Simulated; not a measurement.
Here is a calculation.

File input.yaml:

```yaml
crystal:
  lattice:
    - [4.40986852, 0.0, 0.0]
    - [0.0, 4.40986852, 0.0]
    - [0.0, 0.0, 9.73997718]
  atoms:
    - { symbol: La, position: [0.502071, -0.009171, 0.278205] }
    - { symbol: La, position: [-0.002208, 0.487982, 0.721046] }
    - { symbol: Te, position: [0.503558, 0.012147, 0.627873] }
    - { symbol: Te, position: [0.001522, 0.494097, 0.36655] }
    - { symbol: Sb, position: [0.507891, 0.504454, -0.005599] }
    - { symbol: Sb, position: [0.009276, -0.004931, -0.000148] }
hamiltonian:
  xc: pbesol
  pseudopotentials: { kind: paw }
kpoints:
  mp_grid: { grid: [6, 6, 3] }
scf:
  occupations: { method: fermi_dirac, width: 0.05 }
output:
  forces: true
  stress: true
  eigenvalues: true
  write_density: true
  write_potential: true
  elf: true
  volumetric_format: npy
```

Potentials or basis: built-in PAW.

The run is started by

```sh
$ dft run input.yaml --threads 2 --pin off --max-ram 5632MiB --backend cpu --events-out ev --progress --plain --runs-dir out
```

**Question.** Estimate the largest force.

**Answer.** 0.456 eV/Å.

**Question.** What does it give for the band gap on the k mesh?

**Answer.** None (metal or under the smearing width).

**Question.** What does it give for the pressure?

**Answer.** -2.6 GPa.

Stress tensor (GPa, compression positive):
```
-2.28  0.04  0.03
 0.04 -2.33  0.18
 0.03  0.18 -3.10
```

Caveat: the PAW data sets come from PBE, with cores solved anew for the run's functional, which leaves a small shift of forces and pressure. Spin-orbit coupling is left out, which matters for the levels of La, Sb, Te.
